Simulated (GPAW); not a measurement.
TaS2:

```
Ta S
1.0
     3.33852    0.00000    0.00000
    -1.66926    2.89124    0.00000
     0.00000    0.00000   12.55107
Ta S
2 4
Direct
  0.00000 0.00000 0.75000
  0.00000 0.00000 0.25000
  0.33333 0.66667 0.37347
  0.66667 0.33333 0.87347
  0.66667 0.33333 0.62653
  0.33333 0.66667 0.12653
```

The cell is a database's computed one.

| Item | Value |
| --- | --- |
| Program | GPAW 26.7.0 |
| Task | relaxation of cell and atoms |
| Functional | RPBE |
| Dispersion | D4 |
| Potentials or basis | the program's PAW data sets (release 1.2.1) made for this functional |
| Cutoff | 600 eV |
| Basis | pw |
| k mesh | 6 × 6 × 2 |
| Occupations | fermi-dirac, width 0.05 eV |
| Spin | no spin polarisation |

At the start: pressure -1.1 GPa; volume 20.19 Å³/atom.

Problem. How do energy, volume and symmetry change on relaxing?

Solution. Over 14 steps the energy falls by 25.8 meV/atom and the volume is 18.16 Å³/atom (-10.1 %); space group P6_3/mmc (No. 194, to 0.05 Å).

Step by step:
```
step  energy change (eV)  largest force (eV/Å)  pressure (GPa)  volume (Å³)
   1              0.0000                0.4240           -1.10       121.15
   2             -0.0120                0.3168           -1.48       121.03
   3             -0.0395                0.0672           -2.67       120.21
   4             -0.0460                0.1107           -2.60       119.70
   5             -0.0685                0.1346           -1.38       117.10
   6             -0.0748                0.0355           -0.41       116.01
   7             -0.0781                0.0750            0.28       115.46
   8             -0.0815                0.1547            0.70       115.05
   9             -0.0916                0.2979            1.42       113.93
  10             -0.1104                0.4369            2.19       111.75
  11             -0.1321                0.4208            2.24       109.37
  12             -0.1485                0.2211            1.14       108.54
  13             -0.1541                0.0393            0.08       108.95
  14             -0.1546                0.0010           -0.02       108.94
```

Final structure:
```cif
data_structure
_symmetry_space_group_name_H-M 'P 1'
_symmetry_Int_Tables_number 1
_cell_length_a 3.2951
_cell_length_b 3.2951
_cell_length_c 11.5859
_cell_angle_alpha 90.000
_cell_angle_beta 90.000
_cell_angle_gamma 120.000
_cell_volume 108.94
loop_
_atom_site_label
_atom_site_type_symbol
_atom_site_fract_x
_atom_site_fract_y
_atom_site_fract_z
_atom_site_occupancy
Ta1 Ta 0.00000 0.00000 0.75000 1
Ta2 Ta 0.00000 0.00000 0.25000 1
S1 S 0.33333 0.66667 0.38620 1
S2 S 0.66667 0.33333 0.88620 1
S3 S 0.66667 0.33333 0.61380 1
S4 S 0.33333 0.66667 0.11380 1
```

Caveat: the k mesh is coarse (spacing up to 0.36 Å⁻¹), so the values aren't converged; the real-space grid changes only in steps as the cell moves.

The RPBE+D4 cell relaxation behind this (6 atoms in its input) took 16 min of wall time on one thread of Intel Xeon Platinum 8259CL (Skylake/Cascade Lake). The host was shared with other jobs.
